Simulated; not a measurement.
**Charge transition levels of the H interstitial in AlGaN2, term by term**

Computed with DFT PBE, scalar-relativistic, plane waves, PAW. Settings: 420 eV cutoff, 2×2×2 k-mesh, shifted by half a step, Gaussian smearing of 0.01 eV, collinear spin in charge 0 alone.

Host crystal, relaxed:

```yaml
crystal:
  lattice:
    - [3.16827, 0.00000, 0.00000]
    - [0.00000, 3.16827, 0.00000]
    - [0.00000, 0.00000, 4.46314]
  atoms:
    - { symbol: Al, position: [0.50000, 0.50000, 0.50000] }
    - { symbol: Ga, position: [0.00000, 0.00000, 0.00000] }
    - { symbol: N, position: [0.50000, 0.00000, 0.73827] }
    - { symbol: N, position: [0.00000, 0.50000, 0.26173] }
```

The H interstitial was set at (0.000, 0.500, 0.750) of the host cell, in a supercell of 32 sites (358 Å³), relaxed at fixed cell in each charge q, from a start with the atoms near it displaced at random. In charge +1 some atom moved by up to 1.8 Å, so the relaxed defect can differ in kind from the start: near the site, 2 Al at 1.94 Å, 2 Ga at 1.94 Å, 1 N at 2.18 Å, 4 N at 2.24 Å, 1 N at 2.28 Å became 1 N at 1.05 Å (charge +1). The host's Kohn–Sham gap is 2.65 eV and its static dielectric constant 9.6 (mean). For each charge: the supercell's free energy over the neutral one with q electrons exchanged at the valence band top, F(q) − F(0) + qE_v; the image-charge term; and the term that aligns the potential far from the defect with the host's.

| q | F(q) − F(0) + qE_v (eV) | image charge (eV) | alignment (eV) |
| --- | --- | --- | --- |
| +1 | -3.258 | 0.304 | 0.005 |
| 0 | 0.000 | 0.000 | 0.000 |
| -1 | 1.049 | 0.304 | -0.155 |

Add the terms and find the levels between neighbouring charges, ε(q/q′) = [A(q′) − A(q)]/(q − q′), with and without the two corrections.

A(q): -2.949 eV for +1, 0.000 eV for 0, 1.198 eV for -1.
| level | corrected (eV over E_v) | uncorrected (eV) |
| --- | --- | --- |
| (+1/0) | 2.95 | 3.26 |
| (0/-1) | 1.20 | 1.05 |

As a check, a point charge in a simple cubic cell of this volume has q²αe²/(2εL) = 0.298 q² eV (e² = 14.40 eV Å, α = 2.837, L = 7.10 Å); the shape of the real cell can change it somewhat. The term grows as q², so it pushes donor levels down and acceptor levels up. The program doubts the alignment for q = +1, -1, so levels beside it are uncertain by about that term.

Which of these charges is lowest with the Fermi level at the valence band top, at mid-gap and at the conduction band bottom?

The line A(q) + qE_F that lies lowest gives the charge: +1 at E_F = 0.00 eV, +1 at E_F = 1.32 eV, -1 at E_F = 2.65 eV. The level (+1/0) lies above (0/-1), so charge 0 is never the lowest: a negative-U pattern, with a direct (+1/-1) level at 2.07 eV. (+1/0) falls outside this Kohn–Sham gap, so the change of charge isn't reached within it; the real gap is usually wider and may hold a localised level, while a level that comes from a carrier in the host's bands only marks the band edge and moves with it. Charges beyond those computed could lie lower near the band edges.

The neutral defect forms at 2.82 eV with atoms taken from and returned to the elements. What are the formation energies at those three Fermi levels, and what share of sites would hold the defect at 1200 K with E_F at mid-gap, if the host still stood at that temperature?

E_f = E_f(0) + A(q) + qE_F = -0.13, 1.20, 1.38 eV. In the dilute limit the share is exp(−E_f/k_BT) = exp(−1.196/0.1034) = 9.4×10⁻⁶, leaving out degeneracy and vibrational entropy. A negative value marks a Fermi level that can't be reached at these chemical potentials: the defect would form first and pull it back. This is the H-rich limit; a poorer supply of H, or a competing compound of it, raises E_f. The small cell and the narrow Kohn–Sham gap leave errors of tenths of an eV or more, which change the share by orders of magnitude.

Cost: 8 of the runs behind this took 1.9 s to 3 min of wall time each (median 20 s), on 1 to 4 threads of Arm Neoverse N1 or Intel Xeon at 2.7 GHz (where recorded). For example: PBE single point (32 atoms), 12 s on 4 threads; PBE relaxation (3 runs, 33 atoms), 50 s to 3 min each on 4 threads. Launch command of the longest: `dft run input.yaml --threads 4 --pin off --max-ram 10240MiB --backend cpu --events-out ev --progress --plain --runs-dir out`. This isn't a like-for-like benchmark. Some machines were shared with other jobs. The program was a development build.
